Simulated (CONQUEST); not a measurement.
LaAs2Ru2:

```
La Ru As
1.0
     4.18068    0.00000    0.00000
     0.00000    4.18068    0.00000
     0.00000    0.00000   10.92777
La Ru As
2 4 4
Direct
  0.00000 0.00000 0.00000
  0.50000 0.50000 0.50000
  0.00000 0.50000 0.75000
  0.50000 0.00000 0.25000
  0.00000 0.50000 0.25000
  0.50000 0.00000 0.75000
  0.00000 0.00000 0.63769
  0.50000 0.50000 0.13769
  0.00000 0.00000 0.36231
  0.50000 0.50000 0.86231
```

The cell is a database's computed one.

- Program: CONQUEST 1.3
- Task: single point
- Functional: PBE
- Potentials or basis: PseudoDojo NC PBE, DZP, grid cutoff 120 Ha
- k mesh: 7 × 7 × 3
- Occupations: fermi-dirac, width 0.05 eV
- Spin: no spin polarisation

On this cell: pressure 6.8 GPa; largest force 0.855 eV/Å; band gap on the k mesh none (metal or under the smearing width).

The same run follows on a disturbed copy (atoms moved at random, drawn with an rms of 0.05 Å):

```xyz
10
Lattice="4.1807 0.0000 0.0000 0.0000 4.1807 0.0000 0.0000 0.0000 10.9278" Properties=species:S:1:pos:R:3 pbc="T T T"
La    2.0560    2.1158    5.3967
La    4.1463    0.0254   10.8606
Ru    0.0400    2.0751    8.2161
Ru    2.1303    4.1654    2.7523
Ru    0.0558    2.1185    2.7249
Ru    2.1461    0.0281    8.1888
As    0.0153    0.0426    7.0157
As    2.1056    2.1329    1.5518
As    2.0380    2.0818    9.3932
As    4.1283    4.1722    3.9294
```

Task: What does the disturbed cell give?

Result: The energy (extrapolated to zero smearing) moves by +42.8 meV/atom; pressure 9.2 GPa; largest force 2.115 eV/Å; band gap on the k mesh none (metal or under the smearing width).

Forces on the atoms (eV/Å):
```
La   0.097 -0.065  0.446
La   0.097 -0.065  0.446
Ru  -1.046  0.944 -0.380
Ru  -1.046  0.944 -0.380
Ru  -0.628 -0.676  0.027
Ru  -0.628 -0.676  0.027
As   0.353 -0.734 -1.727
As   0.353 -0.734 -1.727
As   1.203  0.524  1.658
As   1.203  0.524  1.658
```

Stress tensor (GPa, compression positive):
```
10.48  0.03  1.43
 0.03  9.09  2.02
 1.43  2.02  8.12
```

Caveats: the box holds several primitive cells, so bands are folded and the points are those of the box's own zone; the basis of atomic orbitals isn't converged, which shifts pressures, moduli and gaps.

Of two timed runs behind this (PBE single point), the shorter took 4.1 min of wall time and the longer 5.1 min, on one thread of Intel Xeon Platinum 8488C (Sapphire Rapids). Launch command: `OMP_NUM_THREADS=1 Conquest`. The hosts were shared with other jobs.
